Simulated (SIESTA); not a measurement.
# HgPd (Potarite) in SIESTA: convergence with basis size

The system is HgPd (Potarite).

```
Hg Pd
1.0
     3.02600    0.00000    0.00000
     0.00000    3.02600    0.00000
     0.00000    0.00000    3.70200
Hg Pd
1 1
Direct
  0.00940 0.99761 0.00729
  0.51049 0.50795 0.49088
```

The cell isn't the ideal one: atoms moved at random, drawn with an rms of 0.05 Å.

| Property | Result |
| --- | --- |
| Program | SIESTA 5.4.2 |
| Task | single point |
| Functional | RPBE |
| Potentials or basis | PseudoDojo 0.4 standard (PBE files) |
| Basis | SZ (energy shift 0.002 Ry) |
| Grid cutoff | 800 Ry |
| Energy shift | 0.002 Ry |
| k mesh | 7 × 7 × 5 |
| Occupations | fermi-dirac, width 0.05 eV |
| Spin | no spin polarisation |

These are the settings of the first run; the series varies basis size, with any setting tied to it.

Hardware: 1 thread of Arm Neoverse V2, on a shared host.

```tsv
basis size	energy less the tightest run, at zero smearing (meV/atom)	pressure (GPa)	largest force (eV/Å)	SCF cycles	CPU time (s)	peak memory (GiB)
SZ	5964.04	34.93	0.419	10	13	0.23
SZP	487.28	6.76	0.560	11	32	0.28
DZ	781.61	8.88	0.701	11	20	0.25
DZP	190.30	11.91	0.595	11	40	0.3
DZDP	89.56	12.29	0.570	11	56	0.34
TZP	119.07	10.55	0.548	11	55	0.33
TZDP	28.47	11.58	0.552	11	74	0.37
TZTP	0.00	12.10	0.550	11	100	0.41
```

Against the tightest run, the largest force stays within 0.005 eV/Å from TZP on. Not settled before the last step: the energy (to 1 meV/atom), the pressure (to 0.1 GPa). The tightest run that finished is the yardstick and may itself not be fully converged.

Caveat, for the tightest run too: semicore shells carry a single zeta, which can move pressures by several GPa and volumes by a few percent; the valence orbitals were made in a potential fitted to the semicore shell under them, which widens gaps by tenths of an eV or more; the potentials were made for another functional, which shifts forces and pressure; the basis of atomic orbitals isn't converged, which shifts pressures, moduli and gaps. Spin-orbit coupling is left out, which matters for the levels of Hg.
